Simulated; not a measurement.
Crystal: PtRh.

```
CELL_PARAMETERS angstrom
1.37026 0.79112 4.47624
-1.37026 0.79112 4.47624
0.00000 -1.58224 4.47624
ATOMIC_POSITIONS crystal
Pt 0.00000 0.00000 0.00000
Rh 0.50000 0.50000 0.50000
```

The cell comes from a database or a generator and needn't be the stable form of this composition.

Base run:

```yaml
Program: an electronic-structure code
Functional: PBE
Potentials_or_basis: all-electron LAPW, scalar-relativistic
Cutoff: 278 eV (chosen from the basis error)
Basis_error_allowed: 0.001 eV/atom
k_mesh: 11 × 11 × 11
Occupations: fermi-dirac, width 0.05 eV
Spin: no spin polarisation
```

Its results: pressure 5.3 GPa.

**Question.** The run is repeated on the same cell with these changes: functional from PBE to LDA. What comes out?

**Answer.** Pressure -11.0 GPa.

LDA binds more tightly than PBE, so the same cell stands under less pressure.

Two timed runs behind this (inputs of 2 atoms) took 2.1 min of wall time each, on one thread of Intel Xeon at 2.5 GHz (Skylake/Cascade Lake). The hosts were shared, so the times are rough. The program was a development build.
